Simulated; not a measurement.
**Could Ta₂Si exist in this structure?**

Plane-wave DFT with scalar-relativistic PAW potentials. The crystal relaxes under PBE to I4/mcm with a = 6.193 Å, c = 5.083 Å, 16.24 Å³/atom. No spin polarisation. Whether it is the stable form of this composition wasn't checked.

```xyz
6
Lattice="-3.0963 3.0963 2.5413 3.0963 -3.0963 2.5413 3.0963 3.0963 -2.5413" Properties=species:S:1:pos:R:3 pbc="T T T"
Ta    2.0850    1.0114    2.5413
Ta   -1.0114    2.0850    2.5413
Ta    1.0114    2.0850    0.0000
Ta    4.1077    1.0114    0.0000
Si    0.0000    0.0000    1.2706
Si    0.0000    0.0000    3.8119
```

Question: Test it against the elements, against displacements at the zone centre and against strain.

Answer:
- Energy over the elements: -0.562 eV/atom (PBE, standard states in the same functional, gases uncorrected)
- Optical modes at Γ: all 15 real, 112 to 436 cm⁻¹ (PBEsol, no gap at this level, so no LO-TO term)
- Least eigenvalue of the elastic tensor: 133 GPa (PBEsol, smearing 0.15 eV on a cell relaxed with it; where the run has no gap this value hangs on mesh and smearing)

It passes all three tests. So it is a local minimum against everything tried and bound against the elements. Modes at other wave vectors, other structures and decomposition into other compounds weren't tested here. The modes and the tensor belong to cells relaxed at their own level (15.83 Å³/atom for the tensor), not to the cell shown.

Spin-orbit coupling is left out, which matters for the bands of heavy elements.

Timing: 7 timed runs behind this needed 0.85 s to 18 min of wall time each (median 5.4 s), on 1 to 2 threads of AMD EPYC (Zen 3) or Arm Neoverse V1 (where recorded). Among them: PBE cell relaxation (6 atoms), 77 s on 2 threads; PBEsol elastic-constant run (6 atoms), 17 min on 2 threads; PBEsol phonon run, 18 min on 2 threads. Each time covers all that its run computed. Some hosts were shared with other jobs. The program was a development build.
